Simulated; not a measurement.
Wanted: the native input for a run.

* Task: band structure
* Functional: PBEsol
* Potentials or basis: built-in PAW
* Cutoff: 420 eV (not typed: the program's choice for these potentials)
* k mesh: 8 × 8 × 8
* Occupations: fermi-dirac, width 0.05 eV
* Spin: collinear spin, ferromagnetic start
* Starting moments: [0.0, 7.0, 0.0, 0.0, 0.0] μB
* Path: [["G", "X", "Y", "S", "G", "Z", "S1", "N", "P", "Y1", "Z"], ["X", "P"]]
* Points for each segment of the path: 14

The system is EuGe3Pt.

```
Pt Eu Ge
1.0
    -2.23165    2.23165    5.03125
     2.23165   -2.23165    5.03125
     2.23165    2.23165   -5.03125
Pt Eu Ge
1 1 3
Direct
  0.64751 0.64751 0.00000
  0.00000 0.00000 0.00000
  0.25688 0.75688 0.50000
  0.75688 0.25688 0.50000
  0.40450 0.40450 0.00000
```

One way to write it, as run:

input.yaml

```yaml
crystal:
  lattice:
    - [-2.23165, 2.23165, 5.03125]
    - [2.23165, -2.23165, 5.03125]
    - [2.23165, 2.23165, -5.03125]
  atoms:
    - { symbol: Pt, position: [0.64751, 0.64751, 0.0] }
    - { symbol: Eu, position: [0.0, 0.0, 0.0], spin: 7.0 }
    - { symbol: Ge, position: [0.25688, 0.75688, 0.5] }
    - { symbol: Ge, position: [0.75688, 0.25688, 0.5] }
    - { symbol: Ge, position: [0.4045, 0.4045, 0.0] }
hamiltonian:
  xc: pbesol
  pseudopotentials: { kind: paw }
magnetization:
  spin_polarized: true
kpoints:
  mp_grid: { grid: [8, 8, 8] }
  band_path:
    path:
      - [[0.0, 0.0, 0.0], [0.0, 0.0, 0.5], [-0.098371745, 0.098371745, 0.5], [-0.2991858725, 0.2991858725, 0.2991858725], [0.0, 0.0, 0.0], [0.5, 0.5, -0.5], [0.2991858725, 0.7008141275, -0.2991858725], [0.0, 0.5, 0.0], [0.25, 0.25, 0.25], [0.5, 0.5, -0.098371745], [0.5, 0.5, -0.5]]
      - [[0.0, 0.0, 0.5], [0.25, 0.25, 0.25]]
    npoints: 14
scf:
  occupations: { method: fermi_dirac, width: 0.05 }
  n_extra_bands: 12
output:
  forces: true
  stress: true
  eigenvalues: true
  fatbands: true
  write_density: true
  write_potential: true
  elf: true
  volumetric_format: npy
```

Potentials or basis: built-in PAW.

Command:

```sh
$ dft run input.yaml --threads 2 --pin off --max-ram 5632MiB --backend cpu --events-out ev --progress --plain --runs-dir out
```

It gave:

The pressure is -1.9 GPa and the largest force is 0.154 eV/Å. The band gap on the k mesh is none (metal or under the smearing width), the net moment is 6.77 μB per cell and the absolute moment is 6.96 μB per cell. The site moments are Pt -0.02; Eu +6.73; Ge -0.01 μB.

Caveat: spin-orbit coupling is left out, which moves the levels of the heavy elements; without U or exact exchange the f levels are misplaced, which can close gaps and shift moments and volumes; the PAW data sets come from PBE, with cores solved anew for the run's functional, which leaves a small shift of forces and pressure.

Wall time 100 s on 2 threads of Intel(R) Xeon(R) Platinum 8259CL CPU @ 2.50GHz (Skylake/Cascade Lake), with other jobs on the host, peak memory 1 GiB.
